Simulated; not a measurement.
Runs of the program on BAs. The structure is cubic, space group F-43m (No. 216). Conventional cell: a = 4.777 Å, b = 4.777 Å, c = 4.777 Å, α = 90.00°, β = 90.00°, γ = 90.00°. Around As (site symmetry -43m) lie 4 B at 2.07 Å. Around B (site symmetry -43m) lie 4 As at 2.07 Å.

```csv
task,level,potentials or basis,spin,cell,k mesh,cutoff (eV),smearing,basis error allowed,mesh quality,gap on the mesh (eV),pressure (GPa)
elastic constants,r2SCAN+D3(BJ),"all-electron LAPW, scalar-relativistic",off,as given,8 × 8 × 8,309,fixed,0.002 eV/atom,not flagged,1.38,-1.1
single point,PBE,"all-electron LAPW, scalar-relativistic",off,as given,7 × 7 × 7,287,fermi-dirac 0.02 eV,0.002 eV/atom,not flagged,1.21,2.7
relaxation of the atoms,Slater exchange only,"all-electron LAPW, inner shells corrected to Dirac's equation",off,"atoms relaxed from: atoms moved at random, drawn with an rms of 0.15 Å",8 × 8 × 8,-,gaussian 0.01 eV,0.002 eV/atom,not flagged,1.04,3.7
single point,PBE,"all-electron LAPW, scalar-relativistic",off,as given,5 × 5 × 5,271,fermi-dirac 0.02 eV,0.003 eV/atom,coarse,(a),(b)
```

Problem. Fill in the values left out.

Solution. (a) 1.18; (b) 2.9.

Caveats: some runs use coarse meshes; an odd mesh through Γ misses points on the zone boundary, where band edges often lie (some runs); the dispersion damping was fitted for another functional or another form of the correction (some runs).

A k mesh can miss the band edges, and the runs leave out spin-orbit coupling on As.

Run times: 4 timed runs behind this (inputs of 2 atoms) took 2.4 s to 2.2 min of wall time each, on one thread of Arm Neoverse V1 or Arm Neoverse V2. For example: PBE single point (2 runs), 2.4 to 3.4 s each; r2SCAN+D3(BJ) elastic-constant run, 2.2 min. This isn't a like-for-like benchmark. The hosts were shared, so the times are rough. The program was a development build.
